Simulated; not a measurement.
One structure, 3 elements: Al2BN3, Al2GaN3, Al2TlN3

Plane-wave DFT with scalar-relativistic PAW potentials, cutoff 420 eV, Γ-centred meshes chosen by cell and gap, Gaussian smearing with energies taken to zero width. Every cell was relaxed (cell and atoms) in a run of its own, within the symmetry of its start. Functional: PBEsol.

All members share space group Cm and the same sites; only the element on one set of sites changes (B, Ga, Tl). Members needn't be the stable form of their composition. Energies over the elements, where given, are against the elements' standard states in the same functional (H₂, N₂, O₂ and halogens uncorrected, Hg as a solid). The first member:

Space group Cm (No. 8). a = 10.767 Å, b = 2.939 Å, c = 6.999 Å, α = 90.00°, β = 105.17°, γ = 90.00°
| atom | site | symmetry | x | y | z |
| --- | --- | --- | --- | --- | --- |
| Al | 2a | m | 0.0585 | 0.0000 | 0.6160 |
| Al | 2a | m | 0.1122 | 0.0000 | 0.2172 |
| Al | 2a | m | 0.2801 | 0.5000 | 0.5484 |
| Al | 2a | m | 0.4383 | 0.0000 | 0.9002 |
| B | 2a | m | 0.2283 | 0.5000 | 0.9418 |
| B | 2a | m | 0.3894 | 0.0000 | 0.2600 |
| N | 2a | m | 0.3348 | 0.5000 | 0.8247 |
| N | 2a | m | 0.0044 | 0.5000 | 0.1659 |
| N | 2a | m | 0.1824 | 0.0000 | 0.4826 |
| N | 2a | m | 0.2502 | 0.0000 | 0.0864 |
| N | 2a | m | 0.4014 | 0.5000 | 0.3987 |
| N | 2a | m | 0.0846 | 0.5000 | 0.7934 |

```tsv
compound	V (Å³/atom)	a (Å)	b (Å)	c (Å)	gap on mesh (eV)	energy over elements (eV/atom)
Al2BN3	8.91	10.767	2.939	6.999	4.21	-1.145
Al2TlN3	12.49	12.193	3.254	7.864	0.47	-0.564
```

**Question.** Predict the member with Ga.

**Answer.** V (Å³/atom) 10.77, a (Å) 11.486, b (Å) 3.136, c (Å) 7.422, gap on mesh (eV) 3.26, energy over elements (eV/atom) -1.169. Interpolating linearly in period between B and Tl would give 10.70 Å³/atom (0.7 % too small) and a gap of 2.34 eV, with -0.854 eV/atom over the elements. Over the whole series the volume grows at each step down the group; the gap narrows; binding against the elements is strongest for Ga.

Spin-orbit coupling is left out, which matters for the bands of heavy elements. For Tl, Pb and Bi spin-orbit coupling shifts energies too.

Run times: 8 timed runs behind this took 0.42 s to 7.5 min of wall time each (median 3 s), on 2 to 8 threads of various AMD EPYC, Arm Neoverse and Intel Xeon processors (where recorded). Launch command of the longest: `dft run input.yaml --threads 2 --pin off --max-ram 5120MiB --backend cpu --events-out ev --progress --plain --runs-dir out`. Some hosts were shared, so the times are rough. The program was a development build.
